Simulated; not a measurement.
Pb₃GeO₅ (Cmm2) from a database of computed structures: a relaxation of cell and atoms in a PAW code (r2SCAN+rVV10). It starts from the PBE-D3(BJ) minimum.

```yaml
crystal:
  lattice:
    - [3.7431245035, -3.8121968434, 0.0]
    - [3.7431245035, 3.8121968434, 0.0]
    - [0.0, 0.0, 5.487535083]
  atoms:
    - { symbol: Ge, position: [0.0, 0.0, 0.4831326865] }
    - { symbol: Pb, position: [0.5, 0.5, 0.4530489476] }
    - { symbol: Pb, position: [0.5, 0.0, 0.9785713926] }
    - { symbol: Pb, position: [0.0, 0.5, 0.9785713926] }
    - { symbol: O, position: [0.8127022994, 0.1872977006, 0.2896240352] }
    - { symbol: O, position: [0.807886064, 0.807886064, 0.6729489427] }
    - { symbol: O, position: [0.192113936, 0.192113936, 0.6729489427] }
    - { symbol: O, position: [0.1872977006, 0.8127022994, 0.2896240352] }
    - { symbol: O, position: [0.5, 0.5, 0.0314486251] }
kpoints:
  mp_grid: { grid: [4, 4, 4] }
hamiltonian:
  xc: r2scan
  dispersion: rvv10
scf:
  occupations: { method: fermi_dirac, width: 0.02 }
relax:
  f_tol: 0.005
  cell: {}
output:
  write_density: true
  write_potential: true
  elf: true
  volumetric_format: npy
```

The trajectory has 8 recorded frames, each with fractional positions and then forces in eV/Å along x, y and z. Some frames, the last among them, repeat a geometry solved again on a basis re-selected at its cell; pressure is positive in compression.

Step 1: energy 0.0 meV/atom from step 1, largest force component 0.384 eV/Å, pressure -3.01 GPa; a = 5.343 Å, b = 5.343 Å, c = 5.488 Å, α = 90.00°, β = 90.00°, γ = 91.05°
```
Ge 0.0000 0.0000 0.4831     0.000   0.000   0.007
Pb 0.5000 0.5000 0.4530     0.000   0.000  -0.172
Pb 0.5000 0.0000 0.9786     0.000   0.000   0.009
Pb 0.0000 0.5000 0.9786     0.000   0.000   0.009
O  0.8127 0.1873 0.2896     0.000  -0.331   0.251
O  0.8079 0.8079 0.6729     0.384   0.000  -0.262
O  0.1921 0.1921 0.6729    -0.384   0.000  -0.262
O  0.1873 0.8127 0.2896     0.000   0.331   0.251
O  0.5000 0.5000 0.0314     0.000   0.000   0.167
```

Step 2: energy -0.3 meV/atom from step 1, largest force component 0.425 eV/Å, pressure +1.83 GPa; a = 5.251 Å, b = 5.251 Å, c = 5.399 Å, α = 90.00°, β = 90.00°, γ = 91.06°
```
Ge 0.0000 0.0000 0.4831     0.000   0.000   0.027
Pb 0.5000 0.5000 0.4534     0.000   0.000   0.099
Pb 0.5000 0.0000 0.9785     0.000   0.000  -0.044
Pb 0.0000 0.5000 0.9785     0.000   0.000  -0.044
O  0.8109 0.1891 0.2876     0.000  -0.415   0.304
O  0.8060 0.8060 0.6749     0.425   0.000  -0.305
O  0.1940 0.1940 0.6749    -0.425   0.000  -0.305
O  0.1891 0.8109 0.2876     0.000   0.415   0.304
O  0.5000 0.5000 0.0311     0.000   0.000  -0.035
```

Problem. Estimate where the relaxation ends.

Solution.
Step 3: energy -5.0 meV/atom from step 1, largest force component 0.088 eV/Å, pressure -0.21 GPa; a = 5.296 Å, b = 5.296 Å, c = 5.445 Å, α = 90.00°, β = 90.00°, γ = 90.88°
```
Ge 0.0000 0.0000 0.4823     0.000   0.000  -0.014
Pb 0.5000 0.5000 0.4550     0.000   0.000  -0.088
Pb 0.5000 0.0000 0.9780     0.000   0.000   0.015
Pb 0.0000 0.5000 0.9780     0.000   0.000   0.015
O  0.8128 0.1872 0.2893     0.000  -0.061   0.053
O  0.8089 0.8089 0.6719     0.042   0.000  -0.028
O  0.1911 0.1911 0.6719    -0.042   0.000  -0.028
O  0.1872 0.8128 0.2893     0.000   0.061   0.053
O  0.5000 0.5000 0.0340     0.000   0.000   0.022
```

Step 4 (rejected): energy -5.0 meV/atom from step 1, largest force component 0.068 eV/Å, pressure -0.05 GPa; a = 5.297 Å, b = 5.297 Å, c = 5.442 Å, α = 90.00°, β = 90.00°, γ = 91.10°
```
Ge 0.0000 0.0000 0.4834     0.000   0.000   0.022
Pb 0.5000 0.5000 0.4517     0.000   0.000   0.027
Pb 0.5000 0.0000 0.9787     0.000   0.000  -0.036
Pb 0.0000 0.5000 0.9787     0.000   0.000  -0.036
O  0.8134 0.1866 0.2905     0.000   0.022  -0.020
O  0.8086 0.8086 0.6727     0.008   0.000  -0.002
O  0.1914 0.1914 0.6727    -0.008   0.000  -0.002
O  0.1866 0.8134 0.2905     0.000  -0.022  -0.020
O  0.5000 0.5000 0.0309     0.000   0.000   0.068
```

Step 5: energy -5.1 meV/atom from step 1, largest force component 0.016 eV/Å, pressure -0.03 GPa; a = 5.296 Å, b = 5.296 Å, c = 5.442 Å, α = 90.00°, β = 90.00°, γ = 90.95°
```
Ge 0.0000 0.0000 0.4827     0.000   0.000  -0.002
Pb 0.5000 0.5000 0.4534     0.000   0.000  -0.016
Pb 0.5000 0.0000 0.9781     0.000   0.000  -0.001
Pb 0.0000 0.5000 0.9781     0.000   0.000  -0.001
O  0.8131 0.1869 0.2898     0.000  -0.008   0.009
O  0.8089 0.8089 0.6722     0.004   0.000  -0.003
O  0.1911 0.1911 0.6722    -0.004   0.000  -0.003
O  0.1869 0.8131 0.2898     0.000   0.008   0.009
O  0.5000 0.5000 0.0337     0.000   0.000   0.006
```

Step 6: energy -5.1 meV/atom from step 1, largest force component 0.006 eV/Å, pressure 0.00 GPa; a = 5.297 Å, b = 5.297 Å, c = 5.441 Å, α = 90.00°, β = 90.00°, γ = 90.95°
```
Ge 0.0000 0.0000 0.4829     0.000   0.000  -0.006
Pb 0.5000 0.5000 0.4530     0.000   0.000  -0.001
Pb 0.5000 0.0000 0.9779     0.000   0.000   0.002
Pb 0.0000 0.5000 0.9779     0.000   0.000   0.002
O  0.8132 0.1868 0.2899     0.000   0.001  -0.001
O  0.8089 0.8089 0.6723     0.003   0.000   0.002
O  0.1911 0.1911 0.6723    -0.003   0.000   0.002
O  0.1868 0.8132 0.2899     0.000  -0.001  -0.001
O  0.5000 0.5000 0.0337     0.000   0.000   0.000
```

Step 7: energy -5.1 meV/atom from step 1, largest force component 0.001 eV/Å, pressure 0.00 GPa; a = 5.297 Å, b = 5.297 Å, c = 5.439 Å, α = 90.00°, β = 90.00°, γ = 90.95°
```
Ge 0.0000 0.0000 0.4828     0.000   0.000   0.000
Pb 0.5000 0.5000 0.4530     0.000   0.000   0.001
Pb 0.5000 0.0000 0.9779     0.000   0.000   0.000
Pb 0.0000 0.5000 0.9779     0.000   0.000   0.000
O  0.8131 0.1869 0.2899     0.000  -0.001   0.000
O  0.8090 0.8090 0.6724    -0.001   0.000   0.000
O  0.1910 0.1910 0.6724     0.001   0.000   0.000
O  0.1869 0.8131 0.2899     0.000   0.001   0.000
O  0.5000 0.5000 0.0336     0.000   0.000   0.000
```

Step 8: energy -5.0 meV/atom from step 1, largest force component 0.001 eV/Å, pressure +0.01 GPa; a = 5.297 Å, b = 5.297 Å, c = 5.439 Å, α = 90.00°, β = 90.00°, γ = 90.95°
```
Ge 0.0000 0.0000 0.4828     0.000   0.000   0.000
Pb 0.5000 0.5000 0.4530     0.000   0.000   0.001
Pb 0.5000 0.0000 0.9779     0.000   0.000   0.000
Pb 0.0000 0.5000 0.9779     0.000   0.000   0.000
O  0.8131 0.1869 0.2899     0.000  -0.001   0.000
O  0.8090 0.8090 0.6724    -0.001   0.000   0.000
O  0.1910 0.1910 0.6724     0.001   0.000   0.000
O  0.1869 0.8131 0.2899     0.000   0.001   0.000
O  0.5000 0.5000 0.0336     0.000   0.000   0.000
```

The walk took 7 steps, besides SCFs solved again on a fresh basis, and changed the volume by -2.6 %. The last SCF, on a fresh basis, lies 5.0 meV an atom below the first. Final cell: space group Cmm2 (No. 35), orthorhombic; conventional cell a = 7.430 Å, b = 7.553 Å, c = 5.439 Å, 16.96 Å³ an atom. Ge is surrounded by 4 O at 1.75–1.76 Å; Pb is surrounded by 5 O at 2.28–2.59 Å; Pb is surrounded by 6 O at 2.55–2.67 Å; O is surrounded by 1 Ge at 1.76 Å and 3 Pb at 2.53–2.56 Å; O is surrounded by 1 Ge at 1.75 Å and 3 Pb at 2.55–2.59 Å; O is surrounded by 5 Pb at 2.28–2.67 Å.

Run as `dft run input.yaml --threads 4 --pin off --max-ram 6451MiB --backend cpu --events-out ev --progress --plain --runs-dir out`.

Problem. It ran on 4 threads of Intel(R) Xeon(R) Processor @ 2.50GHz (Skylake/Cascade Lake), with other jobs on the host, load about 0.9 per core. About how long did it take, and how much host memory at the peak?

Solution. About 3.6 min, with a peak of 0.95 GiB.

Calculated for a static, non-magnetic cell.
